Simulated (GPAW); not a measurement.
# ZrS in GPAW: convergence with smearing width (eV)

Input of the first run (smearing width (eV) 0.5); the others differ in this setting and in those tied to it:

File run.py:

```python
from ase.dft.bandgap import bandgap
from ase.io import read, write
from ase.units import GPa
from gpaw import GPAW, PW

atoms = read('ZrS.xyz')

calc = GPAW(mode=PW(600),
            xc='PBE',
            kpts={'size': (9, 9, 9), 'gamma': True},
            occupations={'name': 'methfessel-paxton', 'order': 0, 'width': 0.5},
            nbands=19,
            convergence={'density': 1e-05, 'energy': 1e-05},
            maxiter=100,
            txt='gpaw.txt')
atoms.calc = calc
energy = atoms.get_potential_energy()
forces = atoms.get_forces()
stress = atoms.get_stress()
calc.write('gs.gpw')
write('result.traj', atoms)
print(f'Energy: {energy:.6f} eV')
print('Forces (eV/A):')
print(forces.round(4))
print('Stress (GPa):', (stress / GPa).round(3))
print('Fermi level:', round(calc.get_fermi_level(), 4), 'eV')
print(f'Gap: {bandgap(calc)[0]:.4f} eV, direct: {bandgap(calc, direct=True)[0]:.4f} eV')
```

Contents of ZrS.xyz:

```xyz
2
Lattice="0.0000000000 2.6250000000 2.6250000000 2.6250000000 0.0000000000 2.6250000000 2.6250000000 2.6250000000 0.0000000000" Properties=species:S:1:pos:R:3 pbc="T T T"
Zr     0.0000000000      0.0000000000      0.0000000000
S      2.6250000000      2.6250000000      2.6250000000
```

Potentials or basis: GPAW PAW data sets (gpaw-data 1.2.1), pw.

Command:

```bash
$ OMP_NUM_THREADS=1 python run.py
```

Hardware: 1 thread of Arm Neoverse V1 (shared host).

Problem. The values tried are 0.5, 0.3, 0.2, 0.15, 0.1, 0.05, 0.025, 0.01, loosest first. From which on does the pressure stay within 0.1 GPa of the tightest run that finished?

Solution. From 0.15 on.

```
smearing width (eV)  energy less the tightest run, at zero smearing (meV/atom)  pressure (GPa)  SCF cycles  CPU time (s)  peak memory (GiB)
                0.5                                                      -1.17           -1.74           9            17               0.15
                0.3                                                      -0.72           -2.11           9            17               0.15
                0.2                                                      -0.25           -2.23           9            17               0.15
               0.15                                                      -0.14           -2.28           9            17               0.15
                0.1                                                      -0.29           -2.32           9            17               0.15
               0.05                                                      -0.31           -2.34           9            17               0.15
              0.025                                                      -0.13           -2.34           9            17               0.15
               0.01                                                       0.00           -2.34           9            17               0.15
```

Against the tightest run, the energy stays within 1 meV/atom from 0.3 on. Narrower smearing needs a denser k mesh, so at a fixed mesh the narrowest width isn't the most accurate. The tightest run that finished is the yardstick and may itself not be fully converged.
